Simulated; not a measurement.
A plane-wave DFT run (scalar-relativistic PAW potentials unless the input names others): input and command.

```yaml
crystal:
  lattice:
    - [-2.9035116144, 2.9035116144, 2.4399364404]
    - [2.9035116144, -2.9035116144, 2.4399364404]
    - [2.9035116144, 2.9035116144, -2.4399364404]
  atoms:
    - { symbol: Fe, position: [0.75, 0.75, 0.0], spin: 1.48 }
    - { symbol: Fe, position: [0.25, 0.25, 0.0], spin: 1.48 }
    - { symbol: Ge, position: [0.1566971545, 0.6566971545, 0.8133943091] }
    - { symbol: Ge, position: [0.3433028455, 0.1566971545, 0.5] }
    - { symbol: Ge, position: [0.6566971545, 0.8433028455, 0.5] }
    - { symbol: Ge, position: [0.8433028455, 0.3433028455, 0.1866056909] }
basis:
  ecutwfc: 420
kpoints:
  mp_grid: { grid: [10, 10, 10] }
hamiltonian:
  xc: pbesol
scf:
  occupations: { method: gaussian, width: 0.1 }
  max_iter: 1
output:
  forces: true
  eigenvalues: true
  stress: true
magnetization:
  spin_polarized: true
```

```bash
dft run input.yaml --threads 2 --pin off --max-ram 5120MiB --backend cpu --events-out ev --progress --plain --runs-dir out
```

Abridged log:
```
Basis set: ecut = 420 eV, 1569 PW (Γ), exchange–correlation on 64×64×64 points (8 copies of the dense FFT grid, shifted against one another)
Bands: 55, of which v1, the nominal top of the filled ones, is band 44 counted from 1 (43 counted from 0)
Symmetry: 16 space group operations
k-points: 102 of 1000
SCF iter   1: F=—  HF=-25910.851743 eV  |F-HF|=—  |Δ(HF+E_count)|=         —  Δρ=3.51e-2 (↑3.29e-2 ↓3.51e-2) dr2=2.22e0  dr2_m=1.35e-1  M=2.379 μB ∫|m|=2.824 μB  β_m=0.30  ethr=2.50e-3  ⟨swp⟩=3.4  Hψ=98789  notcnv=0
Mixer restart at iter 1: flushing history
spin=Collinear: Kerker preconditioning applied to the charge; magnetization (m = ρ↑ − ρ↓) channel mixes plain (no charge-response kernel on spin).
```

**Question.** What is wrong with this input?

**Answer.** The fault is too few SCF iterations (scf.max_iter: not typed → 1, the first being the value of the sound run). Setting it back cures it. The log, from which this was withheld above, says: «Error: did not converge after 1 iterations: dr2 = 2.22e0 (threshold 1.00e-7), under the density mixer `msr1`, which `scf.mixing.algorithm: auto` chose by the deck's other keys (type `scf.mixing.algorithm: msr1` to keep it); raise `scf.max_iter`, which need not help a stalled SCF, or adjust the mixing (`scf.mixing`) or, under a smearing, its width (`scf.occupations.width` …» The run stopped without converging. A reference run on usual settings, whose relaxation ended at this geometry, converged, and the end of its own relaxation has pressure 0.00 GPa, largest force 0.000 eV/Å, no gap on the mesh.

Time: 15 s on 2 threads of Arm Neoverse V1, with other jobs on the host, peak memory 0.79 GiB.